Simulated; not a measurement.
## A run on Al2Ru that went wrong

The input below was meant for crystalline Al2Ru, with PBE, plane waves and PAW.

```yaml
crystal:
  lattice:
    - [-1.56042162, 1.56042162, 4.22180559]
    - [1.56042162, -1.56042162, 4.22180559]
    - [1.56042162, 1.56042162, -4.22180559]
  atoms:
    - { symbol: Al, position: [0.65920219, 0.65920219, 0.0] }
    - { symbol: Al, position: [0.34079781, 0.34079781, 0.0] }
    - { symbol: Ru, position: [0.0, 0.0, 0.0] }
basis:
  ecutwfc: 420
kpoints:
  mp_grid: { grid: [1, 1, 1] }
hamiltonian:
  xc: pbe
scf:
  occupations: { method: gaussian, width: 0.1 }
output:
  forces: true
  stress: true
  eigenvalues: true
```

Command:

```bash
dft run input.yaml --threads 1 --pin off --max-ram 2560MiB --backend cpu --events-out ev --progress --plain --runs-dir out
```

The program printed (HF is the Harris–Foulkes energy, dr2 the density residual in eV):

```text
basis.fft_grid_basis auto: the FFT boxes are laid along the combinations [[1, 0, 1], [0, 1, 1], [0, 0, 1]] of the cell's own vectors, 3.121, 3.121 and 4.764 Å long. The dense box has 24×24×32 points. Along the cell's own vectors, as sized, it would have 32×32×32, 1.78 times as many. Of the 16 symmetry operations that the crystal satisfies within crystal.symmetry.tolerance (time reversal apart …
Pseudopotential: Al, paw, valence charge 3, recommended cutoff 420 eV (normal)
Pseudopotential: Ru, paw, valence charge 16, recommended cutoff 420 eV (normal)
Crystal: 3 atoms, lattice volume = 41.119 Å³
Basis set: ecut = 420 eV, 795 PW (Γ), FFT grids on a1+a3, a2+a3, a3, exchange–correlation on 48×48×64 points (8 copies of the dense FFT grid, shifted against one another)
Bands: 15, of which v1, the nominal top of the filled ones, is band 11 counted from 1 (10 counted from 0)
Symmetry: 16 space group operations
Space group: I4/mmm (ITA 139), of the structure as read, at distance tolerance 3.5e-5 Å
k-points: 1
Initial density: superposition of atomic densities, corrected by the library's trained network
SCF iter   1: HF=-6955.881498 eV  Δρ=9.83e-2  dr2=6.85e0
SCF iter   2: HF=-6956.280882 eV  Δρ=1.38e-1  dr2=1.29e1
SCF iter   3: HF=-6954.212974 eV  Δρ=3.30e-2  dr2=2.87e-1
SCF iter   4: HF=-6954.165757 eV  Δρ=1.04e-2  dr2=1.19e-1
   ...
SCF iter   7: HF=-6954.138436 eV  Δρ=9.49e-5  dr2=7.75e-6
SCF iter   8: HF=-6954.138442 eV  Δρ=2.14e-5  dr2=3.79e-7
SCF iter   9: F=-6954.138442 eV  HF=-6954.138442 eV  Δρ=1.01e-5  dr2=9.54e-8
SCF 1 converged in 9 iterations: F = -6954.138442 eV  dr2 = 9.54e-8
SCF converged after 9 iterations
Free energy (F): -6954.138442 eV
E sigma→0 (E₀):  -6954.138442 eV
Fermi energy:    16.249793 eV
--- Forces (eV/Å), atoms counted from 1 ---
  atom   1  Al    -0.00000000     0.00000000    -2.97269086
  atom   2  Al    -0.00000000     0.00000000     2.97269086
  atom   3  Ru     0.00000000     0.00000000    -0.00000000
--- Stress (GPa, compression-positive) ---
       -4.027761       0.000000      -0.000000
        0.000000      -4.027761       0.000000
        0.000000       0.000000      44.068712
  P = ⅓ Tr σ = 12.0044 GPa (120.044 kbar)
```

**Question.** The run finished without an error. What is wrong all the same?

**Answer.** The fault is one k-point for a metal. One point can't sample a Fermi surface. The cure is a converged mesh.

The change to the input:

```diff
 kpoints:
-  mp_grid: { grid: [1, 1, 1] }
+  mp_grid: { grid: [18, 18, 18] }
```

With the mended input the run converges and gives a pressure of 3.99 GPa, a largest force of 0.052 eV/Å, no gap. The faulty run's energy lay 510 meV per atom higher.

The mended run took 20 s on 1 thread of Intel(R) Xeon(R) Processor @ 2.70GHz, with other jobs on the host, peak memory 0.55 GiB.